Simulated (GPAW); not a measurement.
# GeSe (Fm-3m) in GPAW: further runs

Aim: see how the results for GeSe move with the level of theory and the settings. Levels: PBE, PBE0. Tasks: single point.

Program: GPAW 26.7.0. These are calculated values, not measurements. Logs are shortened: lines on timing, memory, paths and dates and some standing lists are left out, and cuts for length are marked. The log counts tension as positive stress, the text compression.

## 1. The crystal as given

Symmetry: Fm-3m, No. 225, cubic system. The conventional cell has a = 5.617 Å, b = 5.617 Å, c = 5.617 Å, α = 90.00°, β = 90.00°, γ = 90.00°. Se (site symmetry m-3m) is surrounded by 6 Ge at 2.81 Å. Ge (site symmetry m-3m) has 6 Se at 2.81 Å as nearest neighbours.

Measurements of this composition are mostly on another form, of space group No. 62.

## 2. Single point, PBE

Input file run.py:

```python
from ase import Atoms
from ase.dft.bandgap import bandgap
from ase.io import write
from ase.units import GPa
from gpaw import GPAW, PW

atoms = Atoms(['Se', 'Ge'],
              cell=[[0.0, 2.8084536552, 2.8084536552],
                    [2.8084536552, 0.0, 2.8084536552],
                    [2.8084536552, 2.8084536552, 0.0]],
              scaled_positions=[[0.5, 0.5, 0.5],
                                [0.0, 0.0, 0.0]],
              pbc=True)

calc = GPAW(mode=PW(450),
            xc='PBE',
            kpts={'size': (7, 7, 7), 'gamma': True},
            occupations={'name': 'fermi-dirac', 'width': 0.05},
            nbands=13,
            maxiter=120,
            txt='gpaw.txt')
atoms.calc = calc
energy = atoms.get_potential_energy()
forces = atoms.get_forces()
stress = atoms.get_stress()
calc.write('gs.gpw')
write('result.traj', atoms)
print(f'Energy: {energy:.6f} eV')
print('Forces (eV/A):')
print(forces.round(4))
print('Stress (GPa):', (stress / GPa).round(3))
print('Fermi level:', round(calc.get_fermi_level(), 4), 'eV')
print(f'Gap: {bandgap(calc)[0]:.4f} eV, direct: {bandgap(calc, direct=True)[0]:.4f} eV')
```

Potentials or basis: GPAW PAW data sets (gpaw-data 1.2.1), pw.

Run with:

```bash
OMP_NUM_THREADS=1 python run.py
```

gpaw.txt:

```text
__  _  _
 | _ |_)|_||  |
 |__||  | ||/\| - 26.7.0

Input parameters:
  mode=PW(ecut=450.00000000000006),
  kpts=MonkhorstPack(size=(7, 7, 7), gamma=True),
  maxiter=120,
  nbands=13,
  occupations=Occupations(name='fermi-dirac', width=0.05),
  xc=XC(name='PBE')

Diagonalizing LCAO Hamiltonian
Converting LCAO to pw mode

                Se

       Ge

Atoms  # Å, Bohr magnetons
|   | symbol |        x |        y |        z |    initial magnetic moments |
|---|--------|----------|----------|----------|-----------------------------|
| 0 |     Se | 2.808454 | 2.808454 | 2.808454 | ( 0.0000,  0.0000,  0.0000) |
| 1 |     Ge | 0.000000 | 0.000000 | 0.000000 | ( 0.0000,  0.0000,  0.0000) |

Unit cell  # Å
| periodic |        x |        y |        z |  lengths |    angles |
|----------|----------|----------|----------|----------|-----------|
|      yes | 0.000000 | 2.808454 | 2.808454 | 3.971753 | 60.000000 |
|      yes | 2.808454 | 0.000000 | 2.808454 | 3.971753 | 60.000000 |
|      yes | 2.808454 | 2.808454 | 0.000000 | 3.971753 | 60.000000 |

Number of symmetries: 48
Symmetry operations  # r_c * U_cc + t_c -> r_c
|    | kind |            matrix            |
|----|------|------------------------------|
|  0 |  σ   |  1, 0, 0,  1, 0,-1,  1,-1, 0 |
|  1 |  C2  |  1, 0, 0,  1,-1, 0,  1, 0,-1 |
|  2 |  E   |  1, 0, 0,  0, 1, 0,  0, 0, 1 |
|  3 |  σ   |  1, 0, 0,  0, 0, 1,  0, 1, 0 |
|  4 |  C4  |  1, 0,-1,  1, 0, 0,  1,-1, 0 |
|  5 |  S6  |  1, 0,-1,  1,-1, 0,  1, 0, 0 |
|  6 |  σ   |  1, 0,-1,  0, 1,-1,  0, 0,-1 |
|  7 |  C3  |  1, 0,-1,  0, 0,-1,  0, 1,-1 |
|  8 |  S6  |  1,-1, 0,  1, 0, 0,  1, 0,-1 |
|  9 |  C4  |  1,-1, 0,  1, 0,-1,  1, 0, 0 |
| 10 |  C3  |  1,-1, 0,  0,-1, 1,  0,-1, 0 |
| 11 |  σ   |  1,-1, 0,  0,-1, 0,  0,-1, 1 |
| 12 |  σ   |  0, 1, 0,  1, 0, 0,  0, 0, 1 |
| 13 |  C4  |  0, 1, 0,  0, 1,-1, -1, 1, 0 |
| 14 |  C3  |  0, 1, 0,  0, 0, 1,  1, 0, 0 |
| 15 |  S6  |  0, 1, 0, -1, 1, 0,  0, 1,-1 |
| 16 |  C2  |  0, 1,-1,  1, 0,-1,  0, 0,-1 |
| 17 |  σ   |  0, 1,-1,  0, 1, 0, -1, 1, 0 |
| 18 |  S4  |  0, 1,-1,  0, 0,-1,  1, 0,-1 |
| 19 |  C4  |  0, 1,-1, -1, 1, 0,  0, 1, 0 |
| 20 |  C3  |  0, 0, 1,  1, 0, 0,  0, 1, 0 |
| 21 |  σ   |  0, 0, 1,  0, 1, 0,  1, 0, 0 |
| 22 |  S6  |  0, 0, 1,  0,-1, 1, -1, 0, 1 |
| 23 |  C4  |  0, 0, 1, -1, 0, 1,  0,-1, 1 |
| 24 |  S4  |  0, 0,-1,  1, 0,-1,  0, 1,-1 |
| 25 |  C3  |  0, 0,-1,  0, 1,-1,  1, 0,-1 |
| 26 |  C2  |  0, 0,-1,  0,-1, 0, -1, 0, 0 |
| 27 |  S6  |  0, 0,-1, -1, 0, 0,  0,-1, 0 |
| 28 |  S4  |  0,-1, 1,  1,-1, 0,  0,-1, 0 |
| 29 |  C4  |  0,-1, 1,  0, 0, 1, -1, 0, 1 |
| 30 |  C2  |  0,-1, 1,  0,-1, 0,  1,-1, 0 |
| 31 |  σ   |  0,-1, 1, -1, 0, 1,  0, 0, 1 |
| 32 |  C3  |  0,-1, 0,  1,-1, 0,  0,-1, 1 |
| 33 |  S6  |  0,-1, 0,  0, 0,-1, -1, 0, 0 |
| 34 |  S4  |  0,-1, 0,  0,-1, 1,  1,-1, 0 |
| 35 |  C2  |  0,-1, 0, -1, 0, 0,  0, 0,-1 |
| 36 |  C2  | -1, 1, 0,  0, 1, 0,  0, 1,-1 |
| 37 |  S6  | -1, 1, 0,  0, 1,-1,  0, 1, 0 |
| 38 |  S4  | -1, 1, 0, -1, 0, 1, -1, 0, 0 |
| 39 |  C3  | -1, 1, 0, -1, 0, 0, -1, 0, 1 |
| 40 |  S6  | -1, 0, 1,  0, 0, 1,  0,-1, 1 |
| 41 |  C2  | -1, 0, 1,  0,-1, 1,  0, 0, 1 |
| 42 |  C3  | -1, 0, 1, -1, 1, 0, -1, 0, 0 |
| 43 |  S4  | -1, 0, 1, -1, 0, 0, -1, 1, 0 |
| 44 |  C2  | -1, 0, 0,  0, 0,-1,  0,-1, 0 |
| 45 |  i   | -1, 0, 0,  0,-1, 0,  0, 0,-1 |
| 46 |  σ   | -1, 0, 0, -1, 1, 0, -1, 0, 1 |
| 47 |  C2  | -1, 0, 0, -1, 0, 1, -1, 1, 0 |

BZ-sampling:
  Number of BZ points: 343
  Number of IBZ points: 20

  Monkhorst-Pack size: [7, 7, 7]
  Monkhorst-Pack shift: [0, 0, 0]

K-points  # in reciprocal-cell coordinates
|     |                                coordinates |     weight |
|-----|--------------------------------------------|------------|
|   0 | (  0.00000000,   0.00000000,   0.00000000) | 0.00291545 |
|   1 | (  0.14285714,   0.14285714,   0.00000000) | 0.01749271 |
|   2 | (  0.14285714,   0.14285714,   0.14285714) | 0.02332362 |
|   3 | (  0.28571429,   0.14285714,   0.14285714) | 0.03498542 |
|   4 | (  0.28571429,   0.28571429,   0.00000000) | 0.01749271 |
|   5 | (  0.28571429,   0.28571429,   0.14285714) | 0.06997085 |
|   6 | (  0.28571429,   0.28571429,   0.28571429) | 0.02332362 |
|   7 | (  0.42857143,  -0.28571429,  -0.28571429) | 0.03498542 |
|   8 | (  0.42857143,   0.28571429,  -0.42857143) | 0.13994169 |
|   9 | (  0.42857143,   0.28571429,  -0.28571429) | 0.06997085 |
| ... |                                            |            |
|  19 | (  0.42857143,   0.42857143,   0.42857143) | 0.02332362 |

Plane wave coefficients: 975
Cutoff: 450.00000000000006 eV

Spin-components: 1 (collinear spins)
Bands:           13
Projectors:      10
Spin-degeneracy: 2
Datatype:        complex128

Parallelization:
  kpt:    1
  domain: 1
  band:   1

Density:
  Valence electrons: 10.0
  Components: 1
  Grid points: [20 20 20]
  Charge: 0.0  # |e|

Potential:
  Grid points: [20 20 20]

species:
  Se:
    name:    Selenium
    Z:       34.0
    valence: 6
    core:    28
    charge:  0.0  # [|e|]
    compensation charges:
      type: gauss
      rc: 0.27  # [Å]
      lmax: 2
    cutoffs:
      filter: 1.77  # [Å]
      core: 2.67  # [Å]
    projectors
    | kind |    occ | energy [eV] | rcut [Å] |
    |------|--------|-------------|----------|
    |   4s |  2.000 |     -17.277 |    0.847 |
    |   4p |  4.000 |      -6.512 |    1.005 |
    |    s |        |       9.935 |    0.847 |
    |    p |        |      20.699 |    1.005 |
    |    d |        |       0.000 |    0.847 |

    Using partial waves for Se as LCAO basis

  Ge:
    name:    Germanium
    Z:       32.0
    valence: 4
    core:    28
    charge:  0.0  # [|e|]
    compensation charges:
      type: gauss
      rc: 0.32  # [Å]
      lmax: 2
    cutoffs:
      filter: 1.77  # [Å]
      core: 3.42  # [Å]
    projectors
    | kind |    occ | energy [eV] | rcut [Å] |
    |------|--------|-------------|----------|
    |   4s |  2.000 |     -11.726 |    1.005 |
    |   4p |  2.000 |      -3.896 |    1.005 |
    |    s |        |      15.485 |    1.005 |
    |    p |        |      23.315 |    1.005 |
    |    d |        |       0.000 |    1.005 |

    Using partial waves for Ge as LCAO basis

Reference energy: -123201.169983  # eV

eigensolver:
  PPCG
  Converge bands: occupied
  niter=2

density mixing:
  MSR1-Mixer
  Pratt-step length: 0.05
  Maximum mixing coefficient: 0.75
  Old densities: 10
  SVD Regularization: 0.005
  Good broyden scale: 1.0
  Trust region scale: 1.0
  Backstep threshold: 4.0
  History deletion threshold: 6.0
  Fourier metric: weight=20.0, sigma=0.015

occupation numbers:
  Fermi-Dirac:
    width: 0.0500  # eV

poisson solver:
  ecut: 3600.0000000000005  # eV

xc functional:
  name: PBE with 2 nearest neighbor stencil

convergence criteria:
- Maximum [total energy] change in last 3 cyles: 0.0005 eV / valence electron
- Maximum integral of absolute [dens]ity change: 0.0001 electrons / valence electron
- Maximum integral of absolute [eigenst]ate change: 4e-08 eV^2 / valence electron
maximum number of iterations: 120

SCF iterations
|iter     | |      energy | eigst |  dens |
|---------|-|-------------|-------|-------|
|iter:   1| |   -8.521684 | -0.63 |       |
|iter:   2| |   -8.502966 | -2.86 | -1.13 |
|iter:   3| |   -8.443075 | -2.69 | -1.18 |
|iter:   4| |   -8.444772 | -4.32 | -1.79 |
|iter:   5| |   -8.445138c| -4.80 | -2.17 |
|iter:   6| |   -8.445138c| -6.19 | -3.21 |
|iter:   7| |   -8.445138c| -7.57c| -3.96 |
|iter:   8| |   -8.445138c| -7.63c| -4.49c|

Converged in 8 steps
Energy contributions relative to reference atoms: (reference = -123201.169983)

Energy contributions:
  Kinetic:          12.687922
  Coulomb:         -12.735714
  Zero:             -0.050117
  External:          0.000000
  Xc:               -8.347222
  Entropy:          -0.000015
  Spinorbit:         0.000000
  ----------------------------
  Free energy:      -8.445145
  Extrapolated:     -8.445138

dipole moment: (-18.451679, -18.451679, -18.451679)  # |e|*Ang

Fermi level: 6.992
Eigenvalues  # (at kpt = [0.000, 0.000, 0.000])
| band index |      eig [eV] | occ [0-2] |
|------------|---------------|-----------|
|          0 |        -8.052 |     2.000 |
|          1 |         1.385 |     2.000 |
|          2 |         4.539 |     2.000 |
|          3 |         4.539 |     2.000 |
|          4 |         4.539 |     2.000 |
|          5 |        10.949 |     0.000 |
|          6 |        10.949 |     0.000 |
|          7 |        10.949 |     0.000 |
|          8 |        12.853 |     0.000 |
|          9 |        12.853 |     0.000 |
|         10 |        12.853 |     0.000 |
|         11 |        15.216 |     0.000 |
|         12 |        15.217 |     0.000 |

Gap: 0.831 eV
Transition (v -> c):
  (s=0, k=19, n=4, [0.43, 0.43, 0.43]) -> (s=0, k=19, n=5, [0.43, 0.43, 0.43])
No difference between direct/indirect transitions

Forces  # eV/Ang
|        x |        y |        z |
|----------|----------|----------|
| -0.00000 | -0.00000 | -0.00000 |  # Se   0
| -0.00000 |  0.00000 |  0.00000 |  # Ge   1

Stress tensor  # eV/Ang^3
|         x |         y |         z |
|-----------|-----------|-----------|
| -0.006758 | -0.000000 | -0.000000 |
| -0.000000 | -0.006758 | -0.000000 |
| -0.000000 | -0.000000 | -0.006758 |

# Writing to gs.gpw (mode='')
```

Wall time 3.9 s (1 thread of Arm Neoverse V2, shared host); peak memory 0.13 GiB.

Results:

```yaml
Free_energy: -8.4451 eV
Pressure: 1.1 GPa
```

Caveat: the cutoff is short for stress and forces, so pressures can be off by a GPa or more; this odd mesh misses L, where the gap lies, so gap, dielectric constants and Born charges aren't listed.

## 3. Single point, PBE0

Input file run.py:

```python
from ase import Atoms
from ase.dft.bandgap import bandgap
from ase.io import write
from ase.parallel import parprint
from gpaw import GPAW, PW

atoms = Atoms(['Se', 'Ge'],
              cell=[[0.0, 2.8084536552, 2.8084536552],
                    [2.8084536552, 0.0, 2.8084536552],
                    [2.8084536552, 2.8084536552, 0.0]],
              scaled_positions=[[0.5, 0.5, 0.5],
                                [0.0, 0.0, 0.0]],
              pbc=True)

calc = GPAW(mode=PW(450),
            xc='PBE0',
            kpts={'size': (6, 6, 6), 'gamma': True},
            occupations={'name': 'fermi-dirac', 'width': 0.05},
            nbands=10,
            convergence={'density': 1e-05, 'energy': 1e-05},
            maxiter=60,
            txt='gpaw.txt')
atoms.calc = calc
energy = atoms.get_potential_energy()
forces = atoms.get_forces()
calc.write('gs.gpw')
write('result.traj', atoms)
parprint(f'Energy: {energy:.6f} eV')
parprint('Forces (eV/A):')
parprint(forces.round(4))
parprint('Fermi level:', round(calc.get_fermi_level(), 4), 'eV')
parprint(f'Gap: {bandgap(calc)[0]:.4f} eV, direct: {bandgap(calc, direct=True)[0]:.4f} eV')
```

Potentials or basis: GPAW PAW data sets (gpaw-data 1.2.1), pw.

Run with:

```bash
OMP_NUM_THREADS=1 mpirun -n 8 gpaw python run.py
```

Wall time 10 min (8 MPI ranks of AMD EPYC 7B13 (Zen 3), shared host); peak memory 0.2 GiB.

It converged, with:

```
Free energy            : -10.5398 eV
Band gap on the k mesh : 0.72 eV, direct
```

Levels at points of the mesh, in eV from the valence-band top:
| k point | band 2 | band 3 | band 4 | band 5 | band 6 |
| --- | --- | --- | --- | --- | --- |
| (0.00, 0.00, 0.00) | -6.28 | -2.99 | -2.99 | -2.99 | 5.23 |
| (0.50, 0.50, 0.00) | -8.51 | -7.57 | -5.07 | -5.07 | 3.61 |
| (0.50, 0.50, 0.50) | -11.03 | -2.69 | -2.69 | 0.00 | 0.72 |

Caveat: the PAW data sets were made with another functional, which shifts forces and pressure a little. A k mesh can miss the band edges.
